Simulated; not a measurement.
Runs of the program on CuO (Tenorite). It takes space group C2/c (No. 15, monoclinic). The conventional cell has a = 4.684 Å, b = 3.423 Å, c = 5.129 Å, α = 90.00°, β = 99.54°, γ = 90.00°. Cu (site symmetry -1) has 4 O at 1.95 to 1.96 Å as nearest neighbours. Around O (site symmetry 2) lie 4 Cu at 1.95 to 1.96 Å.

```csv
level,gap on the mesh (eV),pressure (GPa),relaxed volume (Å³/atom)
r2SCAN+D4,none,0.0,10.63
r2SCAN+D3(BJ),none,0.0,10.60
r2SCAN+D3(BJ)-ATM,none,0.0,10.64
r2SCAN+rVV10,none,0.0,(a)
r2SCAN,none,0.0,(b)
```

Alike in all rows: task relaxation of cell and atoms; potentials or basis built-in PAW; no spin polarisation; cell relaxed; k mesh 10 × 10 × 5; cutoff (eV) 500; smearing fermi-dirac 0.05 eV.

Question: Fill in the values left out.

Answer: (a) 10.61; (b) 10.73.

Caveats: the plane-wave basis is chosen anew once the cell has moved, so the energies of steps on either side of that aren't comparable; the run has no spin polarisation; semilocal functionals often make such compounds metallic where correlation or magnetic order opens a gap, which also shifts bond lengths; the PAW data sets come from PBE, with cores solved anew for the run's functional, which leaves a small shift of forces and pressure; pairwise dispersion overbinds metals, which lowers pressure and volume (some runs); the dispersion damping was fitted for another functional or another form of the correction (some runs).

A gap of «none» marks a metal or a gap under the smearing width.

Time and hardware: 5 timed runs behind this (inputs of 4 atoms) needed 3.3 to 4 min of wall time each (median 3.3 min), on 2 threads of Arm Neoverse V1. Among them: r2SCAN cell relaxation, 3.3 min; r2SCAN+D4 cell relaxation, 3.3 min; r2SCAN+D3(BJ) cell relaxation, 3.5 min. The times give a sense of scale, and aren't a controlled comparison. The hosts were shared, so the times are rough. The program was a development build.
